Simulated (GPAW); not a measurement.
# ZrSeS (P3m1) in GPAW: band structure with r2SCAN

Aim: the band structure of ZrSeS with r2SCAN.

Everything below comes from runs of GPAW 26.7.0. Logs are shortened: lines on timing, memory, paths and dates and some standing lists are left out, and cuts for length are marked. The log counts tension as positive stress, the text compression.

### 1 The structure

Symmetry: P3m1, No. 156, trigonal system. Conventional cell: a = 3.750 Å, b = 3.750 Å, c = 6.235 Å, α = 90.00°, β = 90.00°, γ = 120.00°. Around Zr (site symmetry 3m) lie 3 S at 2.57 Å and 3 Se at 2.70 Å. Se (site symmetry 3m) has 3 Zr at 2.70 Å as nearest neighbours. S (site symmetry 3m) is surrounded by 3 Zr at 2.57 Å.

The cell comes from a database or a generator and needn't be the stable form of this composition.

### 2 Band structure, r2SCAN

File run.py:

```python
from ase import Atoms
from ase.dft.bandgap import bandgap
from ase.io import write
from ase.units import GPa
from gpaw import GPAW, PW

atoms = Atoms(['Zr', 'Se', 'S'],
              cell=[[3.7500238339, 0.0, 0.0],
                    [-1.8750119169, 3.2476159049, 0.0],
                    [0.0, 0.0, 6.2348208942]],
              scaled_positions=[[0.0, 0.0, 0.01250955],
                                [0.6666666667, 0.3333333333, 0.75337843],
                                [0.3333333333, 0.6666666667, 0.23411203]],
              pbc=True)

calc = GPAW(mode=PW(600),
            xc='MGGA_X_R2SCAN+MGGA_C_R2SCAN',
            kpts={'size': (7, 7, 4), 'gamma': True},
            occupations={'name': 'fermi-dirac', 'width': 0.05},
            nbands=24,
            convergence={'density': 1e-05, 'energy': 1e-05},
            maxiter=150,
            txt='gpaw.txt')
atoms.calc = calc
energy = atoms.get_potential_energy()
forces = atoms.get_forces()
stress = atoms.get_stress()
calc.write('gs.gpw')
write('result.traj', atoms)
print(f'Energy: {energy:.6f} eV')
print('Forces (eV/A):')
print(forces.round(4))
print('Stress (GPa):', (stress / GPa).round(3))
print('Fermi level:', round(calc.get_fermi_level(), 4), 'eV')
print(f'Gap: {bandgap(calc)[0]:.4f} eV, direct: {bandgap(calc, direct=True)[0]:.4f} eV')

path = atoms.cell.bandpath('GMKGALHA,LM,KH', npoints=100, eps=1e-4)
bs_calc = calc.fixed_density(kpts=path, symmetry='off', nbands=39,
                             convergence={'bands': 'CBM+6.0', 'eigenstates': 1e-6}, txt='bands.txt')
bs = bs_calc.band_structure()
bs.write('bs.json')
print(f'Gap on the path: {bandgap(bs_calc)[0]:.4f} eV')
```

Potentials or basis: GPAW PAW data sets (gpaw-data 1.2.1), pw.

Launch:

```console
> OMP_NUM_THREADS=1 python run.py
```

gpaw.txt:

```text
__  _  _
 | _ |_)|_||  |
 |__||  | ||/\| - 26.7.0

Input parameters:
  mode=PW(ecut=600.0),
  convergence={'density': 1e-05, 'energy': 1e-05},
  kpts=MonkhorstPack(size=(7, 7, 4), gamma=True),
  maxiter=150,
  nbands=24,
  occupations=Occupations(name='fermi-dirac', width=0.05),
  xc=XC(name='MGGA_X_R2SCAN+MGGA_C_R2SCAN')

Diagonalizing LCAO Hamiltonian
Converting LCAO to pw mode

            Se

        S

       Zr

Atoms  # Å, Bohr magnetons
|   | symbol |         x |        y |        z |    initial magnetic moments |
|---|--------|-----------|----------|----------|-----------------------------|
| 0 |     Zr |  0.000000 | 0.000000 | 0.077995 | ( 0.0000,  0.0000,  0.0000) |
| 1 |     Se |  1.875012 | 1.082539 | 4.697180 | ( 0.0000,  0.0000,  0.0000) |
| 2 |      S | -0.000000 | 2.165077 | 1.459647 | ( 0.0000,  0.0000,  0.0000) |

Unit cell  # Å
| periodic |         x |        y |        z |  lengths |     angles |
|----------|-----------|----------|----------|----------|------------|
|      yes |  3.750024 | 0.000000 | 0.000000 | 3.750024 |  90.000000 |
|      yes | -1.875012 | 3.247616 | 0.000000 | 3.750024 |  90.000000 |
|      yes |  0.000000 | 0.000000 | 6.234821 | 6.234821 | 120.000000 |

Number of symmetries: 6
Symmetry operations  # r_c * U_cc + t_c -> r_c
|   | kind |            matrix            |
|---|------|------------------------------|
| 0 |  σ   |  1, 1, 0,  0,-1, 0,  0, 0, 1 |
| 1 |  E   |  1, 0, 0,  0, 1, 0,  0, 0, 1 |
| 2 |  C3  |  0, 1, 0, -1,-1, 0,  0, 0, 1 |
| 3 |  σ   |  0,-1, 0, -1, 0, 0,  0, 0, 1 |
| 4 |  σ   | -1, 0, 0,  1, 1, 0,  0, 0, 1 |
| 5 |  C3  | -1,-1, 0,  1, 0, 0,  0, 0, 1 |

BZ-sampling:
  Number of BZ points: 196
  Number of IBZ points: 28

  Monkhorst-Pack size: [7, 7, 4]
  Monkhorst-Pack shift: [0.0, 0.0, 0.125]

K-points  # in reciprocal-cell coordinates
|     |                                coordinates |     weight |
|-----|--------------------------------------------|------------|
|   0 | (  0.00000000,   0.00000000,   0.00000000) | 0.00510204 |
|   1 | (  0.00000000,   0.00000000,   0.25000000) | 0.01020408 |
|   2 | (  0.00000000,   0.00000000,   0.50000000) | 0.00510204 |
|   3 | (  0.14285714,   0.00000000,  -0.25000000) | 0.03061224 |
|   4 | (  0.14285714,   0.00000000,   0.00000000) | 0.03061224 |
|   5 | (  0.14285714,   0.00000000,   0.25000000) | 0.03061224 |
|   6 | (  0.14285714,   0.00000000,   0.50000000) | 0.03061224 |
|   7 | (  0.28571429,  -0.14285714,   0.00000000) | 0.03061224 |
|   8 | (  0.28571429,  -0.14285714,   0.25000000) | 0.06122449 |
|   9 | (  0.28571429,  -0.14285714,   0.50000000) | 0.03061224 |
| ... |                                            |            |
|  27 | (  0.42857143,   0.42857143,   0.50000000) | 0.03061224 |

Plane wave coefficients: 2563
Cutoff: 600.0 eV

Spin-components: 1 (collinear spins)
Bands:           24
Projectors:      16
Spin-degeneracy: 2
Datatype:        complex128

Parallelization:
  kpt:    1
  domain: 1
  band:   1

Density:
  Valence electrons: 24.0
  Components: 1
  Grid points: [24 24 36]
  Charge: 0.0  # |e|

Potential:
  Grid points: [24 24 36]

species:
  Zr:
    name:    Zirconium
    Z:       40.0
    valence: 12
    core:    28
    charge:  0.0  # [|e|]
    compensation charges:
      type: gauss
      rc: 0.40  # [Å]
      lmax: 2
    cutoffs:
      filter: 2.39  # [Å]
      core: 1.59  # [Å]
    projectors
    | kind |    occ | energy [eV] | rcut [Å] |
    |------|--------|-------------|----------|
    |   4s |  2.000 |     -54.478 |    1.323 |
    |   5s |  2.000 |      -4.438 |    1.323 |
    |   4p |  6.000 |     -32.467 |    1.334 |
    |   5p |  0.000 |      -1.470 |    1.334 |
    |   4d |  2.000 |      -3.600 |    1.244 |
    |    d |        |      23.611 |    1.244 |

    Using partial waves for Zr as LCAO basis

  Se:
    name:    Selenium
    Z:       34.0
    valence: 6
    core:    28
    charge:  0.0  # [|e|]
    compensation charges:
      type: gauss
      rc: 0.27  # [Å]
      lmax: 2
    cutoffs:
      filter: 1.77  # [Å]
      core: 2.67  # [Å]
    projectors
    | kind |    occ | energy [eV] | rcut [Å] |
    |------|--------|-------------|----------|
    |   4s |  2.000 |     -17.277 |    0.847 |
    |   4p |  4.000 |      -6.512 |    1.005 |
    |    s |        |       9.935 |    0.847 |
    |    p |        |      20.699 |    1.005 |
    |    d |        |       0.000 |    0.847 |

    Using partial waves for Se as LCAO basis

  S:
    name:    Sulfur
    Z:       16.0
    valence: 6
    core:    10
    charge:  0.0  # [|e|]
    compensation charges:
      type: gauss
      rc: 0.24  # [Å]
      lmax: 2
    cutoffs:
      filter: 1.77  # [Å]
      core: 1.66  # [Å]
    projectors
    | kind |    occ | energy [eV] | rcut [Å] |
    |------|--------|-------------|----------|
    |   3s |  2.000 |     -17.254 |    0.974 |
    |   3p |  4.000 |      -7.008 |    0.979 |
    |    s |        |       9.957 |    0.974 |
    |    p |        |      20.203 |    0.979 |
    |    d |        |       0.000 |    0.900 |

    Using partial waves for S as LCAO basis

Reference energy: -174854.723263  # eV

eigensolver:
  PPCG
  Converge bands: occupied
  niter=2

density mixing:
  MSR1-Mixer
  Pratt-step length: 0.05
  Maximum mixing coefficient: 0.75
  Old densities: 10
  SVD Regularization: 0.005
  Good broyden scale: 1.0
  Trust region scale: 1.0
  Backstep threshold: 4.0
  History deletion threshold: 6.0
  Fourier metric: weight=20.0, sigma=0.015

occupation numbers:
  Fermi-Dirac:
    width: 0.0500  # eV

poisson solver:
  ecut: 4800.0  # eV

xc functional:
  name: MGGA_X_R2SCAN+MGGA_C_R2SCAN with 2 nearest neighbor stencil

convergence criteria:
- Maximum integral of absolute [dens]ity change: 1e-05 electrons / valence electron
- Maximum [total energy] change in last 3 cyles: 1e-05 eV / valence electron
- Maximum integral of absolute [eigenst]ate change: 4e-08 eV^2 / valence electron
maximum number of iterations: 150

SCF iterations
|iter     | |      energy | eigst |  dens |
|---------|-|-------------|-------|-------|
|iter:   1| |  -50.714728 | +0.11 |       |
|iter:   2| |  -44.624945 | -1.19 | -1.07 |
|iter:   3| |-7000427.319885 | +6.65 | -1.05 |
|iter:   4| |  -35.362133 | +1.77 | +2.20 |
|iter:   5| |  -42.859650 | +1.20 | -0.22 |
|iter:   6| |  -44.364469 | -0.63 | -1.41 |
|iter:   7| |  -44.198283 | -1.82 | -1.39 |
|iter:   8| |  -44.209758 | -2.68 | -1.79 |
|iter:   9| |  -44.209753 | -3.53 | -2.32 |
|iter:  10| |  -44.209673c| -4.48 | -2.81 |
|iter:  11| |  -44.209691c| -5.50 | -3.19 |
|iter:  12| |  -44.209690c| -6.24 | -3.70 |
|iter:  13| |  -44.209690c| -7.29 | -4.30 |
|iter:  14| |  -44.209690c| -7.98c| -4.98 |
|iter:  15| |  -44.209690c| -8.55c| -5.79c|

Converged in 15 steps
Energy contributions relative to reference atoms: (reference = -174854.723263)

Energy contributions:
  Kinetic:          11.564039
  Coulomb:         -14.704765
  Zero:              0.161377
  External:          0.000000
  Xc:              -41.230339
  Entropy:          -0.000002
  Spinorbit:         0.000000
  ----------------------------
  Free energy:     -44.209691
  Extrapolated:    -44.209690

dipole moment: (-6.367941, -12.148630, -20.900245)  # |e|*Ang

Fermi level: 5.180
Eigenvalues  # (at kpt = [0.000, 0.000, 0.000])
| band index |      eig [eV] | occ [0-2] |
|------------|---------------|-----------|
|          0 |       -46.292 |     2.000 |
|        ... |               |           |
|          4 |        -8.723 |     2.000 |
|          5 |        -7.416 |     2.000 |
|          6 |         0.194 |     2.000 |
|          7 |         1.676 |     2.000 |
|          8 |         1.676 |     2.000 |
|          9 |         4.474 |     2.000 |
[... 8 lines left out ...]
|         18 |        10.948 |     0.000 |
|         19 |        14.542 |     0.000 |
|        ... |               |           |
|         23 |        18.712 |     0.000 |

Gap: 1.050 eV
Transition (v -> c):
  (s=0, k=0, n=11, [0.00, 0.00, 0.00]) -> (s=0, k=21, n=12, [0.43, 0.00, 0.50])
Direct/indirect transitions are different
Direct gap: 1.581 eV
Transition at: (s=0, k=0, n=11, [0.00, 0.00, 0.00])

Forces  # eV/Ang
|        x |        y |        z |
|----------|----------|----------|
| -0.00000 |  0.00000 | -0.00080 |  # Zr   0
|  0.00000 |  0.00000 |  0.04007 |  # Se   1
| -0.00000 | -0.00000 | -0.03903 |  # S    2

Stress tensor  # eV/Ang^3
|         x |         y |         z |
|-----------|-----------|-----------|
|  0.001215 | -0.000000 |  0.000000 |
| -0.000000 |  0.001215 | -0.000000 |
|  0.000000 | -0.000000 |  0.001397 |

# Writing to gs.gpw (mode='')
```

Run time: 3.2 min. Hardware: 1 thread of Intel Xeon 6975P-C (Granite Rapids), shared host; peak memory 0.61 GiB.

Results:

| Item | Value |
| --- | --- |
| Free energy | -44.2097 eV |
| Pressure | -0.2 GPa |
| Largest force | 0.040 eV/Å |
| Band gap on the k mesh | 1.05 eV, indirect (least direct gap 1.58 eV) |
| Band gap along the path | 1.01 eV, indirect (least direct gap 1.58 eV) |

Forces on the atoms (eV/Å):
```
Zr   0.000  0.000 -0.001
Se   0.000  0.000  0.040
S    0.000  0.000 -0.039
```

Levels at the corners of the path, in eV from the valence-band top:
| point | band 10 | band 11 | band 12 | band 13 | band 14 | band 15 |
| --- | --- | --- | --- | --- | --- | --- |
| Γ | -0.20 | 0.00 | 0.00 | 1.58 | 1.59 | 2.35 |
| M | -2.61 | -1.87 | -1.19 | 1.16 | 3.17 | 3.48 |
| K | -2.38 | -2.04 | -1.72 | 2.27 | 2.93 | 3.34 |
| Γ | -0.20 | 0.00 | 0.00 | 1.58 | 1.59 | 2.35 |
| A | -1.80 | -0.10 | -0.10 | 1.56 | 1.56 | 2.70 |
| L | -2.46 | -1.03 | -1.01 | 1.01 | 3.16 | 3.46 |
| H | -2.14 | -2.01 | -1.94 | 2.32 | 2.76 | 2.97 |
| A | -1.80 | -0.10 | -0.10 | 1.56 | 1.56 | 2.70 |
| L | -2.46 | -1.03 | -1.01 | 1.01 | 3.16 | 3.46 |
| M | -2.61 | -1.87 | -1.19 | 1.16 | 3.17 | 3.48 |
| K | -2.38 | -2.04 | -1.72 | 2.27 | 2.93 | 3.34 |
| H | -2.14 | -2.01 | -1.94 | 2.32 | 2.76 | 2.97 |

Caveat: the PAW data sets were made with another functional, which shifts forces and pressure a little. r2SCAN opens gaps a little over a GGA but as a rule still falls short of measured ones.
